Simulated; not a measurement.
A calculation with the program of CuI (Marshite) (ASE script, structure from a P1 CIF):

run.py

```python
import json

import ase.io
import numpy as np
from ase.calculators.calculator import CalculationFailed, Calculator
from ase.stress import full_3x3_to_voigt_6_stress
from ase.units import GPa

import dft as az

class DftCalculator(Calculator):
    implemented_properties = ["energy", "free_energy", "forces", "stress", "magmom"]

    def calculate(self, atoms, properties, system_changes):
        super().calculate(atoms, properties, system_changes)
        structure = atoms.copy()
        structure.set_constraint()
        structure.set_momenta(None)
        structure.set_masses(None)
        outcome = (
            az.Crystal.from_ase(structure)
            .calculation()
            .basis(xc_grid=2)
            .kpoints(6, 6, 6)
            .functional("lda")
            .pseudopotentials(kind="paw")
            .scf(tolerance=2e-10)
            .occupations(method="fixed")
            .forces()
            .stress()
            .run(threads=2)
        )
        if not outcome.report["converged"]:
            raise CalculationFailed("SCF not converged")
        report = outcome.report
        self.results = {
            "free_energy": report["lagrangian_ev"],
            "energy": report["lagrangian_ev"],
            "forces": np.array(report["forces_ev_ang"]),
            "stress": -GPa * full_3x3_to_voigt_6_stress(report["stress_gpa"]),
            "magmom": report["magnetization_mub"],
        }

np.set_printoptions(precision=5, suppress=True, linewidth=110)
atoms = ase.io.read("CuI.cif")
atoms.info.pop("occupancy", None)
atoms.calc = DftCalculator()
print(f"free energy {atoms.get_potential_energy():.6f} eV")
print("forces (eV/A)", atoms.get_forces(), sep="\n")
print("stress (GPa, Voigt, tension positive)", atoms.get_stress() / GPa, sep="\n")
print(f"moment {atoms.get_magnetic_moment():.4f} muB")
```

File CuI.cif:

```cif
data_CuI
_cell_length_a 4.28718841
_cell_length_b 4.28718841
_cell_length_c 4.28718841
_cell_angle_alpha 60.00000000
_cell_angle_beta 60.00000000
_cell_angle_gamma 60.00000000
_space_group_name_H-M_alt 'P1'
_space_group_name_Hall 'P 1'
_space_group_IT_number 1
loop_
_space_group_symop_operation_xyz
'x,y,z'
loop_
_atom_site_label
_atom_site_type_symbol
_atom_site_symmetry_multiplicity
_atom_site_Wyckoff_symbol
_atom_site_fract_x
_atom_site_fract_y
_atom_site_fract_z
_atom_site_occupancy
I1 I 1 a -0.0082950000 0.0028040000 0.0120740000 1
Cu1 Cu 1 a 0.7288900000 0.7692140000 0.7542270000 1
```

Potentials or basis: built-in PAW.

Run with:

```console
$ python run.py
```

The cell isn't the ideal one: atoms moved at random, drawn with an rms of 0.05 Å.

**Question.** Write the same calculation in another form: native input, structure typed inline.

**Answer.** As run:

input.yaml

```yaml
crystal:
  lattice:
    - [4.28718841, 0.0, 0.0]
    - [2.143594205, 3.7128140739, 0.0]
    - [2.143594205, 1.2376046913, 3.5004746786]
  atoms:
    - { symbol: I, position: [0.991705, 0.002804, 0.012074] }
    - { symbol: Cu, position: [0.72889, 0.769214, 0.754227] }
hamiltonian:
  xc: lda
  pseudopotentials: { kind: paw }
kpoints:
  mp_grid: { grid: [6, 6, 6] }
scf:
  occupations: { method: fixed }
output:
  forces: true
  stress: true
  eigenvalues: true
```

Potentials or basis: built-in PAW.

Command:

```sh
$ dft run input.yaml --threads 2 --pin off --max-ram 5120MiB --backend cpu --events-out ev --progress --plain --runs-dir out
```

Both were run:

|  | ASE script, structure from a P1 CIF | native input, structure typed inline |
| --- | --- | --- |
| Pressure | -4.3 GPa | -4.3 GPa |
| Largest force | 0.135 eV/Å | 0.135 eV/Å |
| Band gap on the k mesh | 0.93 eV | 0.93 eV, direct |

Keys that steer only the numerical path or the files written may differ.

Caveat: spin-orbit coupling is left out, which moves the levels of the heavy elements; the PAW data sets come from PBE, with cores solved anew for the run's functional, which leaves a small shift of forces and pressure.

Of two timed runs behind this (LDA single point; inputs of 2 atoms), the shorter took 6.3 s of wall time and the longer 6.7 s, on 2 threads of Arm Neoverse V2. The hosts were shared, so the times are rough. The program was a development build.
